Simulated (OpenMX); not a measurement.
# SiO2 (Cristobalite) (P4_12_12) in OpenMX: notebook

Runs on SiO2 (Cristobalite). Level: LDA. Tasks: band structure, single point, equation of state.

Program: OpenMX 3.8.5. These are calculated values, not measurements. Logs are shortened: lines on timing, memory, paths and dates and some standing lists are left out, and cuts for length are marked.

## Step 1: Starting point

It takes space group P4_12_12 (No. 92, tetragonal). The conventional cell has a = 4.982 Å, b = 4.982 Å, c = 6.963 Å, α = 90.00°, β = 90.00°, γ = 90.00°. Around Si (site symmetry 2) lie 4 O at 1.60 to 1.61 Å. O (site symmetry 1) is surrounded by 2 Si at 1.60 to 1.61 Å.

## Step 2: Band structure, LDA

Input file SiO2.dat:

```
System.CurrrentDirectory             ./
System.Name                          SiO2
DATA.PATH                            ./DFT_DATA13
level.of.stdout                      1
level.of.fileout                     0
Species.Number                       2
<Definition.of.Atomic.Species
  Si  Si7.0-s2p2d1           Si_CA13
  O   O6.0-s2p2d1            O_CA13
Definition.of.Atomic.Species>

Atoms.Number                         12
Atoms.SpeciesAndCoordinates.Unit     FRAC
<Atoms.SpeciesAndCoordinates
    1  Si    0.7989700000    0.2010300000    0.7500000000   2.000  2.000
    2  Si    0.7010300000    0.7010300000    0.5000000000   2.000  2.000
    3  Si    0.2010300000    0.7989700000    0.2500000000   2.000  2.000
    4  Si    0.2989700000    0.2989700000    0.0000000000   2.000  2.000
    5  O     0.1034700000    0.2398900000    0.8218700000   3.000  3.000
    6  O     0.2601100000    0.6034700000    0.0718700000   3.000  3.000
    7  O     0.8965300000    0.7601100000    0.3218700000   3.000  3.000
    8  O     0.7398900000    0.3965300000    0.5718700000   3.000  3.000
    9  O     0.6034700000    0.2601100000    0.9281300000   3.000  3.000
   10  O     0.7601100000    0.8965300000    0.6781300000   3.000  3.000
   11  O     0.3965300000    0.7398900000    0.4281300000   3.000  3.000
   12  O     0.2398900000    0.1034700000    0.1781300000   3.000  3.000
Atoms.SpeciesAndCoordinates>

Atoms.UnitVectors.Unit               Ang
<Atoms.UnitVectors
     4.9820000000    0.0000000000    0.0000000000
     0.0000000000    4.9820000000    0.0000000000
     0.0000000000    0.0000000000    6.9630000000
Atoms.UnitVectors>

scf.XcType                           LDA
scf.SpinPolarization                 off
scf.ElectronicTemperature            580.226
scf.energycutoff                     400.0
scf.maxIter                          100
scf.EigenvalueSolver                 band
scf.Kgrid                            7 7 5
scf.Mixing.Type                      rmm-diisk
scf.Init.Mixing.Weight               0.05
scf.Min.Mixing.Weight                0.001
scf.Max.Mixing.Weight                0.3
scf.Mixing.History                   25
scf.Mixing.StartPulay                8
scf.criterion                        1.0e-8
scf.stress.tensor                    on
MD.Type                              nomd
Band.dispersion                      on
Band.Nkpath                          9
<Band.kpath
    7   0.000000  0.000000  0.000000    0.000000  0.500000  0.000000  G X
    7   0.000000  0.500000  0.000000    0.500000  0.500000  0.000000  X M
    9   0.500000  0.500000  0.000000    0.000000  0.000000  0.000000  M G
    5   0.000000  0.000000  0.000000    0.000000  0.000000  0.500000  G Z
    7   0.000000  0.000000  0.500000    0.000000  0.500000  0.500000  Z R
    7   0.000000  0.500000  0.500000    0.500000  0.500000  0.500000  R A
    9   0.500000  0.500000  0.500000    0.000000  0.000000  0.500000  A Z
    5   0.000000  0.500000  0.000000    0.000000  0.500000  0.500000  X R
    5   0.500000  0.500000  0.000000    0.500000  0.500000  0.500000  M A
Band.kpath>
```

Potentials or basis: OpenMX 2013 LDA set, Si7.0-s2p2d1, O6.0-s2p2d1, grid cutoff 400 Ry.

Command:

```
$ openmx SiO2.dat -nt 1 > SiO2.std
```

SiO2.out:

```text
Required cutoff energy (Ryd) for 3D-grids = 400.0000
      Used cutoff energy (Ryd) for 3D-grids = 400.8641, 400.8641, 402.2239
  Num. of grids of a-, b-, and c-axes = 60, 60, 84

  Num.Grid1.    60
  Num.Grid2.    60
  Num.Grid3.    84

  Cell_Volume =   1166.273342025493 (Bohr^3)
  GridVol     =      0.003856724015 (Bohr^3)
  Cell vectors (bohr) of the grid cell (gtv)
    gtv_a =  0.156910247918,  0.000000000000,  0.000000000000
    gtv_b =  0.000000000000,  0.156910247918,  0.000000000000
    gtv_c =  0.000000000000,  0.000000000000,  0.156644786410
    |gtv_a| =  0.156910247918
    |gtv_b| =  0.156910247918
    |gtv_c| =  0.156644786410

***********************************************************

***********************************************************
                  SCF history at MD= 1
***********************************************************

   SCF=   1  NormRD=  1.000000000000  Uele= -39.397140260539
   SCF=   2  NormRD=  6.666192060135  Uele= -38.743029353943
   SCF=   3  NormRD=  6.650988696982  Uele= -38.731414326834
   SCF=   4  NormRD=  3.392873816114  Uele= -36.246036019510
   SCF=   5  NormRD=  1.685019978916  Uele= -34.919614312805
   SCF=   6  NormRD=  1.120742408446  Uele= -34.573696785718
   SCF=   7  NormRD=  0.801989162827  Uele= -34.520905431804
   SCF=   8  NormRD=  0.573249089416  Uele= -34.543809525100
   SCF=   9  NormRD=  0.041161313563  Uele= -34.712577021589
   SCF=  10  NormRD=  0.008782953493  Uele= -34.687709392149
   SCF=  11  NormRD=  0.000402028959  Uele= -34.688227703737
   SCF=  12  NormRD=  0.000056684784  Uele= -34.688424657720
   SCF=  13  NormRD=  0.000006492018  Uele= -34.688432126917
   SCF=  14  NormRD=  0.000001419856  Uele= -34.688431824226
   SCF=  15  NormRD=  0.000000113313  Uele= -34.688432826793
   SCF=  16  NormRD=  0.000000013934  Uele= -34.688432724928
   SCF=  17  NormRD=  0.000000011511  Uele= -34.688432727669

***********************************************************
        Total energy (Hartree) at MD = 1
***********************************************************

  Uele.        -34.688432727669

  Ukin.        102.375349097810
  UH0.       -1843.417762867246
  UH1.           0.415891756955
  Una.        -124.670109709188
  Unl.          27.113433093346
  Uxc0.        -18.551236700813
  Uxc1.        -18.551236700813
[... 178 lines left out ...]

                    Up spin      Down spin     Sum           Diff
      1   Si      1.486579097  1.486579097   2.973158194   0.000000000
      2   Si      1.486579096  1.486579096   2.973158192   0.000000000
      3   Si      1.486579097  1.486579097   2.973158194   0.000000000
      4   Si      1.486579097  1.486579097   2.973158194   0.000000000
      5    O      3.256710453  3.256710453   6.513420906   0.000000000
      6    O      3.256710450  3.256710450   6.513420900   0.000000000
      7    O      3.256710453  3.256710453   6.513420906   0.000000000
      8    O      3.256710450  3.256710450   6.513420900   0.000000000
      9    O      3.256710453  3.256710453   6.513420906   0.000000000
     10    O      3.256710450  3.256710450   6.513420901   0.000000000
     11    O      3.256710453  3.256710453   6.513420906   0.000000000
     12    O      3.256710451  3.256710451   6.513420901   0.000000000

 Sum of MulP: up   =    32.00000 down          =    32.00000
              total=    64.00000 ideal(neutral)=    64.00000

  Decomposed Mulliken populations

    1   Si          Up spin      Down spin     Sum           Diff
            multiple
  s           0    0.278648240  0.278648240   0.557296480   0.000000000
   sum over m      0.278648240  0.278648240   0.557296480   0.000000000
  s           1    0.049827363  0.049827363   0.099654726   0.000000000
   sum over m      0.049827363  0.049827363   0.099654726   0.000000000
   sum over m+mul  0.328475603  0.328475603   0.656951206   0.000000000
  px          0    0.192385647  0.192385647   0.384771294   0.000000000
  py          0    0.192385660  0.192385660   0.384771320   0.000000000
  pz          0    0.183256880  0.183256880   0.366513761   0.000000000
   sum over m      0.568028187  0.568028187   1.136056374   0.000000000
  px          1    0.038352234  0.038352234   0.076704467   0.000000000
  py          1    0.038352249  0.038352249   0.076704498   0.000000000
  pz          1    0.042994786  0.042994786   0.085989571   0.000000000
   sum over m      0.119699268  0.119699268   0.239398536   0.000000000
   sum over m+mul  0.687727455  0.687727455   1.375454910   0.000000000
[... 258 lines left out ...]
   sum over m      2.436182333  2.436182333   4.872364666   0.000000000
  px          1    0.002780170  0.002780170   0.005560340   0.000000000
  py          1   -0.007789688 -0.007789688  -0.015579377   0.000000000
  pz          1   -0.002216849 -0.002216849  -0.004433698   0.000000000
   sum over m     -0.007226367 -0.007226367  -0.014452734   0.000000000
   sum over m+mul  2.428955966  2.428955966   4.857911932   0.000000000
  d3z^2-r^2   0    0.000966273  0.000966273   0.001932547   0.000000000
  dx^2-y^2    0    0.001066742  0.001066742   0.002133484   0.000000000
  dxy         0   -0.000076719 -0.000076719  -0.000153439   0.000000000
  dxz         0    0.000437756  0.000437756   0.000875512   0.000000000
  dyz         0    0.001545688  0.001545688   0.003091376   0.000000000
   sum over m      0.003939740  0.003939740   0.007879480   0.000000000
   sum over m+mul  0.003939740  0.003939740   0.007879480   0.000000000

***********************************************************
       xyz-coordinates (Ang) and forces (Hartree/Bohr)
***********************************************************

<coordinates.forces
  12
    1    Si     3.98047   1.00153   5.22225   0.000684869960 -0.000684841856 -0.000000007958
    2    Si     3.49253   3.49253   3.48150  -0.000684869055 -0.000684841293  0.000000007892
    3    Si     1.00153   3.98047   1.74075  -0.000684869621  0.000684841863 -0.000000007861
    4    Si     1.48947   1.48947   0.00000   0.000684869299  0.000684841216  0.000000007918
    5     O     0.51549   1.19513   5.72268   0.002544263088 -0.001652912555 -0.009162404979
    6     O     1.29587   3.00649   0.50043   0.001652900567  0.002544288088 -0.009162322506
    7     O     4.46651   3.78687   2.24118  -0.002544263050  0.001652912589 -0.009162405022
    8     O     3.68613   1.97551   3.98193  -0.001652900810 -0.002544288187 -0.009162322453
    9     O     3.00649   1.29587   6.46257   0.002544262970  0.001652912791  0.009162405289
   10     O     3.78687   4.46651   4.72182   0.001652900352 -0.002544288076  0.009162322167
   11     O     1.97551   3.68613   2.98107  -0.002544263120 -0.001652912826  0.009162405354
   12     O     1.19513   0.51549   1.24032  -0.001652900581  0.002544288248  0.009162322158
coordinates.forces>

***********************************************************
       Fractional coordinates of the final structure
***********************************************************

     1     Si     0.79897000000000   0.20103000000000   0.75000000000000
     2     Si     0.70103000000000   0.70103000000000   0.50000000000000
     3     Si     0.20103000000000   0.79897000000000   0.25000000000000
     4     Si     0.29897000000000   0.29897000000000   0.00000000000000
     5      O     0.10347000000000   0.23989000000000   0.82187000000000
     6      O     0.26011000000000   0.60347000000000   0.07187000000000
     7      O     0.89653000000000   0.76011000000000   0.32187000000000
     8      O     0.73989000000000   0.39653000000000   0.57187000000000
     9      O     0.60347000000000   0.26011000000000   0.92813000000000
    10      O     0.76011000000000   0.89653000000000   0.67813000000000
    11      O     0.39653000000000   0.73989000000000   0.42813000000000
    12      O     0.23989000000000   0.10347000000000   0.17813000000000
```

It took 5.5 min on 1 thread of Intel Xeon 6975P-C (Granite Rapids), shared host; peak memory 1.6 GiB.

Results:

```
Free energy             : -4008.1576 eV
Pressure                : 3.7 GPa
Largest force           : 0.496 eV/Å
Band gap on the k mesh  : 6.02 eV, direct
Band gap along the path : 6.02 eV, direct
Mulliken charges        : Si +1.03; O -0.51 e
```

Forces in eV/Å, atoms in the order of the input:
```
Si   0.035 -0.035  0.000
Si  -0.035 -0.035  0.000
Si  -0.035  0.035  0.000
Si   0.035  0.035  0.000
O    0.131 -0.085 -0.471
O    0.085  0.131 -0.471
O   -0.131  0.085 -0.471
O   -0.085 -0.131 -0.471
O    0.131  0.085  0.471
O    0.085 -0.131  0.471
O   -0.131 -0.085  0.471
O   -0.085  0.131  0.471
```

Levels at the corners of the path, in eV from the valence-band top:
| point | band 29 | band 30 | band 31 | band 32 | band 33 | band 34 | band 35 | band 36 |
| --- | --- | --- | --- | --- | --- | --- | --- | --- |
| Γ | -0.74 | -0.31 | -0.31 | 0.00 | 6.02 | 8.65 | 8.65 | 9.21 |
| X | -0.71 | -0.71 | -0.53 | -0.53 | 8.02 | 8.02 | 9.24 | 9.24 |
| M | -0.67 | -0.67 | -0.62 | -0.62 | 8.77 | 8.77 | 8.82 | 8.82 |
| Γ | -0.74 | -0.31 | -0.31 | 0.00 | 6.02 | 8.65 | 8.65 | 9.21 |
| Z | -0.56 | -0.56 | -0.44 | -0.44 | 7.19 | 7.19 | 9.37 | 9.37 |
| R | -1.04 | -1.04 | -0.20 | -0.20 | 8.20 | 8.20 | 9.02 | 9.02 |
| A | -0.71 | -0.71 | -0.71 | -0.71 | 9.32 | 9.32 | 9.32 | 9.32 |
| Z|X | -0.56 | -0.56 | -0.44 | -0.44 | 7.19 | 7.19 | 9.37 | 9.37 |
| R|M | -1.04 | -1.04 | -0.20 | -0.20 | 8.20 | 8.20 | 9.02 | 9.02 |
| A | -0.71 | -0.71 | -0.71 | -0.71 | 9.32 | 9.32 | 9.32 | 9.32 |

Caveat: Mulliken charges move with the basis; the cell was measured hot, at 340 K; the basis of atomic orbitals isn't converged, which shifts pressures, moduli and gaps.

(Continued in part 2 of 2.)
